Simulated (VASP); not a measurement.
The system is YHg.

```
CELL_PARAMETERS angstrom
3.68000 0.00000 0.00000
0.00000 3.68000 0.00000
0.00000 0.00000 3.68000
ATOMIC_POSITIONS crystal
Hg 0.00000 0.00000 0.00000
Y 0.50000 0.50000 0.50000
```

- Program: VASP 6.6.1
- Task: relaxation of cell and atoms
- Functional: revPBE
- Potentials or basis: VASP PAW PBE potentials, release 64 (Hg, Y_sv)
- Cutoff: 600 eV
- k mesh: 7 × 7 × 7
- Occupations: fermi-dirac, width 0.05 eV
- Spin: no spin polarisation

At the start: pressure 4.3 GPa; volume 24.92 Å³/atom.

Question: Where does the relaxation end?

Answer: Over 3 steps the energy falls by 19.9 meV/atom and the volume is 26.48 Å³/atom (+6.3 %); space group Pm-3m (No. 221, to 0.05 Å).

Step by step:
| step | energy change (eV) | largest force (eV/Å) | pressure (GPa) | volume (Å³) |
| --- | --- | --- | --- | --- |
| 1 | 0.0000 | 0.0000 | 4.32 | 49.84 |
| 2 | -0.0279 | 0.0000 | -1.97 | 54.84 |
| 3 | -0.0398 | 0.0000 | 0.00 | 52.97 |

Final structure:
```
CELL_PARAMETERS angstrom
3.75550 0.00000 0.00000
0.00000 3.75550 0.00000
0.00000 0.00000 3.75550
ATOMIC_POSITIONS crystal
Hg 0.00000 0.00000 0.00000
Y 0.50000 0.50000 0.50000
```

Caveat: the PAW data sets were made with another functional, which shifts forces and pressure a little.

Timing: the revPBE cell relaxation behind this (2 atoms in its input) took 33 s of wall time on one MPI rank of AMD EPYC 9R45 (Zen 5). Command: `mpirun -np 1 vasp_std > vasp.out`. The host was shared with other jobs.
